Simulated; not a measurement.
Write the native input for the program that does the following.

| Quantity | Value |
| --- | --- |
| Task | relaxation of cell and atoms |
| Functional | PBE |
| Potentials or basis | built-in PAW |
| Cutoff | 420 eV (not typed: the program's choice for these potentials) |
| k mesh | 10 × 10 × 10 |
| Occupations | fermi-dirac, width 0.05 eV |
| Spin | no spin polarisation |

BaO2:

```
Ba O
1.0
    -1.90080    1.90080    3.38930
     1.90080   -1.90080    3.38930
     1.90080    1.90080   -3.38930
Ba O
1 2
Direct
  0.00000 0.00000 0.00000
  0.60930 0.60930 0.00000
  0.39070 0.39070 0.00000
```

The input as run:

input.yaml

```yaml
crystal:
  lattice:
    - [-1.9008, 1.9008, 3.3893]
    - [1.9008, -1.9008, 3.3893]
    - [1.9008, 1.9008, -3.3893]
  atoms:
    - { symbol: Ba, position: [0.0, 0.0, 0.0] }
    - { symbol: O, position: [0.6093, 0.6093, 0.0] }
    - { symbol: O, position: [0.3907, 0.3907, 0.0] }
hamiltonian:
  xc: pbe
  pseudopotentials: { kind: paw }
kpoints:
  mp_grid: { grid: [10, 10, 10] }
scf:
  occupations: { method: fermi_dirac, width: 0.05 }
output:
  forces: true
  stress: true
  eigenvalues: true
relax:
  f_tol: 0.01
  max_steps: 40
  cell: { stress_tol: 0.05 }
```

Potentials or basis: built-in PAW.

Command:

```sh
$ dft run input.yaml --threads 2 --pin off --max-ram 5632MiB --backend cpu --events-out ev --progress --plain --runs-dir out
```

Results of the run:

| Property | Result |
| --- | --- |
| Relaxed volume | 16.97 Å³/atom |
| Relaxed cell | a = 4.397 Å, b = 4.397 Å, c = 4.397 Å, α = 128.30°, β = 128.30°, γ = 76.14° |
| Space group after relaxing (to 0.05 Å) | I4/mmm (No. 139) |
| Energy gained by relaxing | 5.8 meV/atom |
| Ionic steps | 7 |
| Pressure after relaxing | 0.0 GPa |
| Band gap on the k mesh | 2.31 eV, direct |

Caveat: the plane-wave basis is chosen anew once the cell has moved, so the energies of steps on either side of that aren't comparable; the pressure holds a Pulay correction of +0.5 GPa for the finite cutoff; spin-orbit coupling is left out, which moves the levels of the heavy elements.

Wall time 24 s on 2 threads of Arm Neoverse V1, on a shared host, peak memory 0.38 GiB.
